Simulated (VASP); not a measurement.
# TiNi: electric field gradients with PBEsol

TiNi:

```
Ti Ni
1.0
     2.88370    0.00000    0.00000
     0.00000    4.10620    0.00000
    -0.64457    0.00000    4.62268
Ti Ni
2 2
Direct
  0.41130 0.75000 0.71840
  0.58870 0.25000 0.28160
  0.96130 0.25000 0.82520
  0.03870 0.75000 0.17480
```

```
Program                : VASP 6.6.1
Task                   : electric field gradients
Functional             : PBEsol
Potentials or basis    : VASP PAW PBE potentials, release 64 (Ti_sv, Ni)
Cutoff                 : 520 eV
k mesh                 : 11 × 8 × 7
Occupations            : fermi-dirac, width 0.05 eV
Spin                   : no spin polarisation
Further INCAR settings : ALGO = Normal; EDIFF = 1e-07
```

```yaml
Pressure: -5.9 GPa
Largest_force: 0.133 eV/Å
Band_gap_on_the_k_mesh: none (metal or under the smearing width)
```

Forces in eV/Å, atoms in the order of the input:
```
Ti   0.049  0.000  0.007
Ti  -0.049  0.000 -0.007
Ni  -0.068  0.000  0.115
Ni   0.068  0.000 -0.115
```

Stress tensor (GPa, compression positive):
```
-4.95  0.00 -0.72
 0.00 -6.95  0.00
-0.72  0.00 -5.79
```

Levels at points of the mesh, in eV from the Fermi level:
```tsv
k point	band 19	band 20	band 21	band 22	band 23	band 24	band 25	band 26
(0.00, 0.00, 0.00)	-1.54	-1.39	-0.40	0.17	0.29	0.38	1.23	2.12
(0.00, 0.50, 0.00)	-1.62	-1.62	-0.65	-0.65	0.53	0.53	1.02	1.02
```

Electric field gradients, principal values (V/Å²):
| atom | Vxx | Vyy | Vzz |
| --- | --- | --- | --- |
| 1 Ti | -1.207 | -9.093 | 10.301 |
| 2 Ti | -1.207 | -9.093 | 10.301 |
| 3 Ni | -5.644 | -14.983 | 20.626 |
| 4 Ni | -5.644 | -14.983 | 20.626 |

It took 3.7 min on 1 thread of Intel(R) Xeon(R) Platinum 8488C (Sapphire Rapids), with other jobs on the host, peak memory 0.36 GiB.

Caveat: the PAW data sets were made with another functional, which shifts forces and pressure a little. Spin polarisation is off, so any magnetic state and its effect on volume and gap are missing.
